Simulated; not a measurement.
# SnO₂: hydrostatic pressure series

Method: DFT LDA, scalar-relativistic, plane waves, PAW. Settings: 420 eV cutoff, 6×6×8 k-mesh, Gaussian smearing of 0.02 eV, no spin polarisation.

The relaxed crystal:

```
Sn O
1.0
     4.72127    0.00000    0.00000
     0.00000    4.72425    0.00000
     0.00000    0.00000    3.19002
Sn O
2 4
Cartesian
  2.3606 2.3621 1.5950
  0.0000 0.0000 0.0000
  1.4427 1.4483 0.0000
  3.8033 0.9138 1.5950
  0.9180 3.8104 1.5950
  3.2786 3.2759 0.0000
```

Cell and atoms are relaxed at each pressure within the symmetry of the start, at zero temperature, so transitions that lower the symmetry aren't seen. The k-mesh given is that at zero pressure and may differ at others. a, b and c are the lengths of the cell vectors above. Gaps are Kohn–Sham gaps over the whole zone.

```
P (GPa) V (Å³/atom) V/V0  a (Å) b (Å) c (Å)
     -2        11.98  1.010  4.742  4.743  3.195
      0        11.86  1.000  4.721  4.724  3.190
      2        11.74  0.990  4.705  4.703  3.185
      5        11.59  0.977  4.678  4.678  3.177
     10        11.35  0.957  4.639  4.639  3.165
     20        10.95  0.923  4.572  4.571  3.143
     40        10.07  0.849  4.459  4.402  3.077
```

Task: Does the structure keep its space group?

Result: No: P4_2/mnm (136) at -2 GPa, P4_2/mnm (136) at 0 GPa, P4_2/mnm (136) at 2 GPa, P4_2/mnm (136) at 5 GPa, P4_2/mnm (136) at 10 GPa, P4_2/mnm (136) at 20 GPa, Pnnm (58) at 40 GPa.

Task: Which cell vector or vectors give way most up to 40 GPa?

Result: b: the changes are a -5.6 %, b -6.8 %, c -3.5 %.

Task: What does pressure do to the gap?

Result: The gaps are 1.05 eV at -2 GPa, 1.16 eV at 0 GPa, 1.27 eV at 2 GPa, 1.42 eV at 5 GPa, 1.65 eV at 10 GPa, 2.09 eV at 20 GPa, 3.15 eV at 40 GPa.

Cost: 13 of the runs behind this (inputs of 6 atoms) took 11 s to 1.9 min of wall time each (median 25 s), on one thread of AMD EPYC 7R13 (Zen 3) or Intel Xeon Platinum 8375C (Ice Lake). Of these: LDA cell relaxation, 25 s. Launch command: `dft run input.yaml --threads 1 --pin off --max-ram 2560MiB --backend cpu --events-out ev --progress --plain --runs-dir out`. The hosts were shared, so the times are rough. The program was a development build.
